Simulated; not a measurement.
Input, command and steps of a relaxation.

```yaml
crystal:
  lattice:
    - [5.3533266332, 0.0, 0.0]
    - [0.0, 5.3533266332, 0.0]
    - [0.0, 0.0, 3.9819587678]
  atoms:
    - { symbol: W, position: [0.5, 0.0, 0.9363545931] }
    - { symbol: W, position: [0.0, 0.5, 0.0636454069] }
    - { symbol: O, position: [0.25, 0.75, 0.0] }
    - { symbol: O, position: [0.75, 0.75, 0.0] }
    - { symbol: O, position: [0.75, 0.25, 0.0] }
    - { symbol: O, position: [0.25, 0.25, 0.0] }
    - { symbol: O, position: [0.5, 0.0, 0.4939841366] }
    - { symbol: O, position: [0.0, 0.5, 0.5060158634] }
basis:
  ecutwfc: 420
kpoints:
  mp_grid: { grid: [6, 6, 8] }
hamiltonian:
  xc: pbe
  hubbard: { sites: [{ species: W, l: d, u_eff: 6.2 }] }
scf:
  occupations: { method: gaussian, width: 0.02 }
output:
  forces: true
  stress: true
  eigenvalues: true
relax:
  adjacent_minimum: "off"
  f_tol: 0.005
  max_steps: 80
  cell: { stress_tol: 0.05 }
```

```bash
dft run input.yaml --threads 2 --pin off --max-ram 5120MiB --backend cpu --events-out ev --progress --plain --runs-dir out
```

Method: DFT PBE+U, scalar-relativistic, plane waves, PAW.

Of 5 frames 4 are shown, positions in Å and forces in eV/Å; the SCF threshold varies from step to step. Steps run on the plane waves of an earlier cell, with a Pulay correction in the pressure. The basis is chosen afresh for the last frame, the zero of the energies, and at times for earlier ones too; energy and pressure step there, also at an unchanged geometry.

```xyz
8
Lattice="5.3533 0.0000 0.0000 0.0000 5.3533 0.0000 0.0000 0.0000 3.9820" Properties=species:S:1:pos:R:3:forces:R:3 pbc="T T T" step=1 free_energy_over_end_meV_per_atom=0.02 pressure_GPa=0.29
W     2.6767    0.0000    3.7285    0.0000    0.0000   -0.0288
W     0.0000    2.6767    0.2534    0.0000    0.0000    0.0288
O     1.3383    4.0150    0.0000    0.0000    0.0000    0.0000
O     4.0150    4.0150    0.0000    0.0000    0.0000    0.0000
O     4.0150    1.3383    0.0000    0.0000    0.0000    0.0000
O     1.3383    1.3383    0.0000    0.0000    0.0000    0.0000
O     2.6767    0.0000    1.9670    0.0000    0.0000   -0.0105
O     0.0000    2.6767    2.0149    0.0000    0.0000    0.0105
8
Lattice="5.3556 0.0000 0.0000 0.0000 5.3556 0.0000 0.0000 0.0000 3.9833" Properties=species:S:1:pos:R:3:forces:R:3 pbc="T T T" step=2 free_energy_over_end_meV_per_atom=0.06 pressure_GPa=-0.03
W     2.6778    0.0000    3.7280    0.0000    0.0000   -0.0206
W     0.0000    2.6778    0.2553    0.0000    0.0000    0.0206
O     1.3389    4.0167    0.0000    0.0000    0.0000    0.0000
O     4.0167    4.0167    0.0000    0.0000    0.0000    0.0000
O     4.0167    1.3389    0.0000    0.0000    0.0000    0.0000
O     1.3389    1.3389    0.0000    0.0000    0.0000    0.0000
O     2.6778    0.0000    1.9661    0.0000    0.0000    0.0214
O     0.0000    2.6778    2.0172    0.0000    0.0000   -0.0214
8
Lattice="5.3554 0.0000 0.0000 0.0000 5.3554 0.0000 0.0000 0.0000 3.9839" Properties=species:S:1:pos:R:3:forces:R:3 pbc="T T T" step=3 free_energy_over_end_meV_per_atom=0.07 pressure_GPa=-0.02
W     2.6777    0.0000    3.7284    0.0000    0.0000   -0.0181
W     0.0000    2.6777    0.2555    0.0000    0.0000    0.0181
O     1.3389    4.0166    0.0000    0.0000    0.0000    0.0000
O     4.0166    4.0166    0.0000    0.0000    0.0000    0.0000
O     4.0166    1.3389    0.0000    0.0000    0.0000    0.0000
O     1.3389    1.3389    0.0000    0.0000    0.0000    0.0000
O     2.6777    0.0000    1.9668    0.0000    0.0000    0.0161
O     0.0000    2.6777    2.0172    0.0000    0.0000   -0.0161
8
Lattice="5.3543 0.0000 0.0000 0.0000 5.3543 0.0000 0.0000 0.0000 3.9869" Properties=species:S:1:pos:R:3:forces:R:3 pbc="T T T" step=5 free_energy_over_end_meV_per_atom=0.00 pressure_GPa=0.03
W     2.6772    0.0000    3.7295    0.0000    0.0000    0.0005
W     0.0000    2.6772    0.2574    0.0000    0.0000   -0.0005
O     1.3386    4.0157    0.0000    0.0000    0.0000    0.0000
O     4.0157    4.0157    0.0000    0.0000    0.0000    0.0000
O     4.0157    1.3386    0.0000    0.0000    0.0000    0.0000
O     1.3386    1.3386    0.0000    0.0000    0.0000    0.0000
O     2.6772    0.0000    1.9689    0.0000    0.0000   -0.0033
O     0.0000    2.6772    2.0180    0.0000    0.0000    0.0033
```

It took 32 s on 2 threads of Arm Neoverse V2 (shared host), peak memory 0.61 GiB.

Spin–orbit coupling is left out, which can shift energies with elements as heavy as these.